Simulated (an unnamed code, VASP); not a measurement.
# KF (Carobbiite) in VASP and in the unnamed code

Contents of INCAR:

```
SYSTEM = KF
PREC = Accurate
ENCUT = 600
EDIFF = 1E-6
ISMEAR = 0
SIGMA = 0.02
LREAL = .FALSE.
LASPH = .TRUE.
NELM = 100
ALGO = Normal
ISIF = 3
LWAVE = .FALSE.
LCHARG = .FALSE.
IBRION = 2
NSW = 100
EDIFFG = -0.005
```

File KPOINTS:

```
regular mesh
0
G
  8 8 8
  0 0 0
```

Contents of POSCAR:

```
KF
1.0
    0.0000000000      2.5812889743      2.5812889743
    2.5812889743      0.0000000000      2.5812889743
    2.5812889743      2.5812889743      0.0000000000
K F
1 1
Direct
    0.0000000000      0.0000000000      0.0000000000
    0.5000000000      0.5000000000      0.5000000000
```

Input for the unnamed code:

```yaml
crystal:
  lattice:
    - [0.0, 2.5812889743, 2.5812889743]
    - [2.5812889743, 0.0, 2.5812889743]
    - [2.5812889743, 2.5812889743, 0.0]
  atoms:
    - { symbol: K, position: [0.0, 0.0, 0.0] }
    - { symbol: F, position: [0.5, 0.5, 0.5] }
basis:
  ecutwfc: 420
kpoints:
  mp_grid: { grid: [8, 8, 8] }
hamiltonian:
  xc: lda
scf:
  occupations: { method: gaussian, width: 0.02 }
output:
  forces: true
  stress: true
  eigenvalues: true
relax:
  adjacent_minimum: "off"
  f_tol: 0.005
  max_steps: 80
  cell: { stress_tol: 0.05 }
```

Alike in both runs: task relaxation of cell and atoms; functional LDA; k mesh 8 × 8 × 8; occupations gaussian, width 0.02 eV; no spin polarisation.

|  | VASP | unnamed code |
| --- | --- | --- |
| version | VASP 6.6.1 | unnamed code |
| potentials or method | VASP PAW LDA potentials, release 64 (K_sv, F) | scalar-relativistic, plane waves, PAW |
| plane-wave cutoff (eV) | 600 | 420 |
| valence electrons in the cell | 16 | 16 |

```csv
,VASP,unnamed code,unnamed code less VASP
"gap on the k mesh at the Fermi level, each at its own relaxed structure (eV)",6.33,6.37,+0.041
relaxed volume (Å³/atom),17.27,17.20,-0.070
relaxed cell length with the largest relative difference (Å),3.655,3.650,-0.0050
```

A k mesh can miss the band edges.

Time and hardware:

|  | VASP | unnamed code |
| --- | --- | --- |
| wall time | not given | 1.7 s |
| run on | 1 core | 1 thread |
| processor | Intel Xeon Platinum 8488C (Sapphire Rapids) | Arm Neoverse V1 |
| launch command | `mpirun -np 1 vasp_std > vasp.out` | `dft run input.yaml --threads 1 --pin off --max-ram 2560MiB --backend cpu --events-out ev --progress --plain --runs-dir out` |

Each run was timed once on a host shared with other jobs, which can slow it. The unnamed code's time covers its whole relaxation, of 2 steps. The unnamed code was a development build. These times show the scale of the cost.
